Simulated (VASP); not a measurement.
The system is TlCoF3.

```
CELL_PARAMETERS angstrom
4.20032 0.00000 0.00000
0.00000 4.20032 0.00000
0.00000 0.00000 4.20032
ATOMIC_POSITIONS crystal
Tl 0.00000 0.00000 0.00000
Co 0.50000 0.50000 0.50000
F 0.50000 0.50000 0.00000
F 0.50000 0.00000 0.50000
F 0.00000 0.50000 0.50000
```

The cell comes from a database or a generator and needn't be the stable form of this composition.

- Program: VASP 6.6.1
- Task: relaxation of cell and atoms
- Functional: LDA
- Potentials or basis: VASP PAW LDA potentials, release 64 (Tl_d, Co, F)
- Cutoff: 600 eV
- k mesh: 6 × 6 × 6
- Occupations: fermi-dirac, width 0.05 eV
- Spin: collinear spin, ferromagnetic start
- Starting moments: [0.0, 2.0, 0.0, 0.0, 0.0] μB

At the start: pressure -10.2 GPa; volume 14.82 Å³/atom.

Task: Where does the relaxation end?

Result: Over 3 steps the energy falls by 67.2 meV/atom and the volume is 12.96 Å³/atom (-12.5 %); space group Pm-3m (No. 221, to 0.05 Å); moment 3.00 μB per cell.

The path:
```
step  energy change (eV)  largest force (eV/Å)  pressure (GPa)  volume (Å³)
   1              0.0000                0.0000          -10.16        74.11
   2             -0.3353                0.0000            0.59        64.47
   3             -0.3359                0.0000            0.02        64.82
```

Final structure:
```xyz
5
Lattice="4.0170 0.0000 0.0000 0.0000 4.0170 0.0000 0.0000 0.0000 4.0170" Properties=species:S:1:pos:R:3 pbc="T T T"
Tl    0.0000    0.0000    0.0000
Co    2.0085    2.0085    2.0085
F     2.0085    2.0085    0.0000
F     2.0085    0.0000    2.0085
F     0.0000    2.0085    2.0085
```

Caveat: a cell with one magnetic atom can't hold antiferromagnetic order, which such compounds often take.

Run time: the LDA cell relaxation behind this (5 atoms in its input) took 3 min of wall time on one MPI rank of Intel Xeon Platinum 8375C (Ice Lake). Command: `mpirun -np 1 vasp_std > vasp.out`. The host was shared with other jobs, which can slow a run.
